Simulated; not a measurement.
Input and command of a calculation (plane waves; scalar-relativistic PAW potentials unless the input names others):

```yaml
crystal:
  lattice:
    - [0.0, 2.0937043488, 2.0937043488]
    - [2.0937043488, 0.0, 2.0937043488]
    - [2.0937043488, 2.0937043488, 0.0]
  atoms:
    - { symbol: Cr, position: [0.0, 0.0, 0.0], spin: 2.34 }
    - { symbol: "N", position: [0.5, 0.5, 0.5] }
basis:
  ecutwfc: 420
kpoints:
  mp_grid: { grid: [18, 18, 18] }
hamiltonian:
  xc: pbe
scf:
  occupations: { method: gaussian, width: 0.1 }
  max_iter: 100
output:
  forces: true
  eigenvalues: true
  stress: true
magnetization:
  Spin_polarized: true
```

```bash
dft run input.yaml --threads 1 --pin off --max-ram 2560MiB --backend cpu --events-out ev --progress --plain --runs-dir out
```

Task: What will the program do with this input?

Result: The program refuses it, because of a misspelt key (the key magnetization.spin_polarized typed as Spin_polarized). With the key spelt rightly it is accepted.

Abridged log:
```
Error: YAML parse error: error: line 23 column 3: unknown field `Spin_polarized`, expected one of spin_polarized, noncollinear, spin_orbit, initial_magnetization, per_species, retry_lost_moments, magnetic_field, spin_locking, spin_spiral
  --> <input>:23:3
   |
21 |   stress: true
22 | magnetization:
23 |   Spin_polarized: true
   |   ^ unknown field `Spin_polarized`, expected one of spin_polarized, noncollinear, spin_orbit, initial_magnetization, per_species, retry_lost_moments, magnetic_field, spin_locking, spin_spiral
```